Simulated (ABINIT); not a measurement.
## AlAs: band structure with PBE

The system is AlAs.

```
As Al
1.0
     0.00000    2.83040    2.83040
     2.83040    0.00000    2.83040
     2.83040    2.83040    0.00000
As Al
1 1
Direct
  0.75000 0.75000 0.75000
  0.00000 0.00000 0.00000
```

```
Program             : ABINIT 10.8.3 (patched build)
Task                : band structure
Functional          : PBE
Potentials or basis : unnamed-code NC PBE
Cutoff              : 1143 eV
k mesh              : 8 × 8 × 8
Occupations         : fermi-dirac, width 0.05 eV
Spin                : no spin polarisation
```

| Quantity | Value |
| --- | --- |
| Pressure | 2.6 GPa |
| Band gap on the k mesh | 1.44 eV, indirect (least direct gap 2.04 eV) |
| Band gap along the path | 1.44 eV, indirect (least direct gap 2.04 eV) |
| Valence electrons inside the program's atomic spheres | As 12.43; Al 0.90 |

Levels at the corners of the path, in eV from the valence-band top:
| point | band 5 | band 6 | band 7 | band 8 | band 9 | band 10 | band 11 | band 12 | band 13 | band 14 |
| --- | --- | --- | --- | --- | --- | --- | --- | --- | --- | --- |
| Γ | -34.45 | -11.87 | 0.00 | 0.00 | 0.00 | 2.04 | 4.30 | 4.30 | 4.30 | 8.88 |
| X | -34.45 | -9.90 | -5.43 | -2.17 | -2.17 | 1.44 | 2.30 | 10.33 | 10.33 | 11.76 |
| W | -34.45 | -9.87 | -5.08 | -3.17 | -2.82 | 4.33 | 5.65 | 5.71 | 6.07 | 10.61 |
| K | -34.45 | -9.93 | -5.17 | -3.41 | -1.80 | 2.24 | 4.98 | 8.18 | 8.33 | 8.75 |
| Γ | -34.45 | -11.87 | 0.00 | 0.00 | 0.00 | 2.04 | 4.30 | 4.30 | 4.30 | 8.88 |
| L | -34.45 | -10.45 | -5.56 | -0.82 | -0.82 | 2.14 | 4.69 | 4.69 | 7.76 | 11.19 |
| U | -34.45 | -9.93 | -5.17 | -3.41 | -1.80 | 2.24 | 4.98 | 8.18 | 8.33 | 8.75 |
| W | -34.45 | -9.87 | -5.08 | -3.17 | -2.82 | 4.33 | 5.65 | 5.71 | 6.07 | 10.61 |
| L | -34.45 | -10.45 | -5.56 | -0.82 | -0.82 | 2.14 | 4.69 | 4.69 | 7.76 | 11.19 |
| K | -34.45 | -9.93 | -5.17 | -3.41 | -1.80 | 2.24 | 4.98 | 8.18 | 8.33 | 8.75 |

Wall time 2.6 min on 1 thread of AMD EPYC 9R45 96-Core Processor (Zen 5) (shared host), peak memory 0.23 GiB.

As with any semilocal functional, this PBE gap is likely too small.
